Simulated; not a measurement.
Fixed-spin-moment curve of HfV$_{2}$

HfV$_{2}$ is taken as a measured crystal structure (space group Fd-3m), 6 atoms in the cell. Source: COD entry 1522805, which need not be the ambient phase.

```xyz
6
Lattice="0.0000 3.6990 3.6990 3.6990 0.0000 3.6990 3.6990 3.6990 0.0000" Properties=species:S:1:pos:R:3 pbc="T T T"
Hf    3.6990    3.6990    3.6990
Hf    5.5485    5.5485    5.5485
V     0.9247    0.9247    0.9247
V     0.9247    2.7742    2.7742
V     2.7742    2.7742    0.9247
V     2.7742    0.9247    2.7742
```

Site labels below count the atoms in this order, from 1.

The calculation used an electronic-structure code, DFT, PBE, PAW, plane waves, scalar-relativistic.

```yaml
plane_wave_cutoff: 420 eV
k_point_mesh: 6×6×6 (Γ-centred)
occupations: Gaussian smearing, 0.1 eV
valence_electrons: 104
```

Moments by site are taken inside atomic spheres; the rest lies between them.

A small moment in a metal is sensitive to the mesh and the smearing.

The total moment of the cell is held fixed (separate Fermi levels for the two spins), shared at the start among the V atoms with one sign; no search for lower states follows. Energies are free energies per cell above the lowest run, the runs with a free moment included. A row is the solution that its start led to, not a proven minimum at that M. The run at M = 0 starts without moments and gives the spin-unpolarised solution; a state with cancelling moments wasn't tried, and may lie lower. The program warns that the SCF threshold is loose for stress, so pressures can be off by 0.1 GPa or more.

The run at M = 2.40 μB took 10 s on 2 threads of Arm Neoverse V2, with other jobs on the host, peak memory 0.49 GiB.

| fixed M (μB/cell) | F − F(lowest) (meV/cell) | moments of V3 V4 V5 V6 (μB) | pressure (GPa) |
| --- | --- | --- | --- |
| 0.00 | 4 | 0.00 0.00 0.00 0.00 | -4.3 |
| 0.60 | 3 | 0.09 0.09 0.09 0.09 | -4.3 |
| 1.20 | 1 | 0.18 0.18 0.18 0.18 | -4.1 |
| 1.80 | 0 | 0.26 0.26 0.26 0.26 | -4.0 |
| 2.40 | 2 | 0.34 0.34 0.34 0.34 | -3.7 |
| 3.00 | 11 | 0.42 0.42 0.42 0.42 | -3.3 |
| 3.60 | 62 | 0.51 0.51 0.51 0.51 | -2.7 |
| 4.20 | 185 | 0.63 0.63 0.63 0.63 | -2.0 |
| 4.80 | 332 | 0.76 0.76 0.76 0.76 | -1.1 |

The lowest fixed-moment run is the one at M = 1.80 μB (0 meV). With the constraint released: “parallel moments scaled by 0.1, free total moment [V3 0.20, V4 0.20, V5 0.20, V6 0.20 μB]” ends at 1.75 μB, 0 meV; “parallel moments, free total moment [V3 2.00, V4 2.00, V5 2.00, V6 2.00 μB]” ends at 1.75 μB, 0 meV. No free run was started from opposed moments.
